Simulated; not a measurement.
The system is PbS.

```
CELL_PARAMETERS angstrom
3.65366 0.00000 0.00000
0.00000 3.65366 0.00000
0.00000 0.00000 3.65366
ATOMIC_POSITIONS crystal
Pb 0.00000 0.00000 0.00000
S 0.50000 0.50000 0.50000
```

Measurements of this composition are mostly on another form, of space group No. 225.

| Property | Result |
| --- | --- |
| Program | unnamed code |
| Task | relaxation of cell and atoms |
| Functional | RPBE |
| Dispersion | D3(BJ) |
| Potentials or basis | built-in PAW |
| Cutoff | 420 eV (not typed: the program's choice for these potentials) |
| k mesh | 7 × 7 × 7 |
| Occupations | fermi-dirac, width 0.05 eV |
| Spin | no spin polarisation |

At the start: volume 24.39 Å³/atom.

**Question.** Where does the relaxation end?

**Answer.** It ends after 6 steps and the volume is 18.65 Å³/atom (-23.5 %); space group Pm-3m (No. 221, to 0.05 Å).

Step by step:
```
step  energy change (eV)  largest force (eV/Å)  volume (Å³)
   1              0.0000                0.0000        48.77
   2             -0.6136                0.0000        41.98
   3             -0.7714                0.0000        35.85
   4             -0.7930                0.0000        37.63
   5             -0.7941                0.0000        37.30
   6             -0.7933                0.0000        37.30
```

Final structure:
```cif
data_structure
_symmetry_space_group_name_H-M 'P 1'
_symmetry_Int_Tables_number 1
_cell_length_a 3.3413
_cell_length_b 3.3413
_cell_length_c 3.3413
_cell_angle_alpha 90.000
_cell_angle_beta 90.000
_cell_angle_gamma 90.000
_cell_volume 37.30
loop_
_atom_site_label
_atom_site_type_symbol
_atom_site_fract_x
_atom_site_fract_y
_atom_site_fract_z
_atom_site_occupancy
Pb1 Pb 0.00000 0.00000 0.00000 1
S1 S 0.50000 0.50000 0.50000 1
```

Caveat: the volume moved by over 15 %; the plane-wave basis is chosen anew once the cell has moved, so the energies of steps on either side of that aren't comparable; pairwise dispersion overbinds metals, which lowers pressure and volume; the PAW data sets come from PBE, with cores solved anew for the run's functional, which leaves a small shift of forces and pressure.

Run time: the RPBE+D3(BJ) cell relaxation behind this (2 atoms in its input) needed 2.3 s on 2 threads of Intel Xeon 6975P-C (Granite Rapids), with a peak memory of 0.35 GiB. Command: `dft run input.yaml --threads 2 --pin off --max-ram 5632MiB --backend cpu --events-out ev --progress --plain --runs-dir out`. The host was shared with other jobs. The program was a development build.
